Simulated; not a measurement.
Structure: a 6-atom cell of NbAs2 from a published structure, at its r2SCAN minimum. It is monoclinic, C2/m (No. 12); conventional cell a = 9.374 Å, b = 3.418 Å, c = 7.838 Å, β = 119.5°, 18.22 Å³ an atom. Nb is surrounded by 8 As at 2.67–2.75 Å and 1 Nb at 3.04 Å; As is surrounded by 5 Nb at 2.71–2.75 Å; As is surrounded by 1 As at 2.44 Å and 3 Nb at 2.67–2.69 Å.

The questions ask for values computed with a PAW code on this geometry. Computed at 0 K without zero-point motion; no magnetic order is allowed.

(1) Is there a gap with r2SCAN, and of what kind?

(2) Estimate the gap with LDA on 8×8×4.

(3) Estimate the gap with PBE on 8×8×4.

(4) How does the gap change from r2SCAN to PBE+SOC (8×8×4)?

(5) What do these levels agree on?

Answers

(1) With r2SCAN the bands overlap by 0.14 eV (counted from 1, band 43 peaks at M₂ and band 44 bottoms out at M₂–D (0.30 of the way from M₂)): no gap.

(2) With LDA the bands overlap by 0.24 eV (counted from 1, band 43 peaks at M₂ and band 44 bottoms out at M₂–D (0.30 of the way from M₂)): no gap.

(3) With PBE the bands overlap by 0.24 eV (counted from 1, band 43 peaks at M₂ and band 44 bottoms out at M₂–D (0.30 of the way from M₂)): no gap.

(4) With PBE+SOC the bands overlap by 0.23 eV (counted from 1, band 86 peaks at M₂ and band 87 bottoms out at M₂–D (0.30 of the way from M₂)): no gap. Spin-orbit coupling itself accounts for +0.01 eV.

(5) No level opens a gap, but no hybrid is among them, and semilocal functionals can close a real gap.

Only the levels marked +SOC include spin-orbit coupling.

Overlapping bands make a metal at that level, for which these meshes are coarse; small forces, stresses and energy differences are uncertain. A small overlap in a semilocal functional can be an artefact that a hybrid or GW lifts.

Where an edge lies off the special points, it is a point of the mesh or the k point where a search put PBE's edge or least direct gap, reused for the other functionals, whose own edges may lie a little apart; PBE's own value is read along its path and can be a few hundredths of an eV high.

Set aside, since their points miss a band edge that the other levels read or their mesh is too coarse: PBE0.

Timing: 6 timed runs behind this (inputs of 6 atoms) took 9 s to 1.7 min of wall time each (median 32 s), on 2 threads of AMD EPYC 7R13 (Zen 3), plus one NVIDIA H100 GPU for one of the runs. For example: LDA single point, 9 s on 2 threads; PBE band structure, 12 s on 2 threads; r2SCAN single point, 22 s on 2 threads; PBE relaxation, 41 s on 2 threads; r2SCAN relaxation, 97 s on 2 threads. This isn't a like-for-like benchmark. The hosts were shared, and the program was a development build.
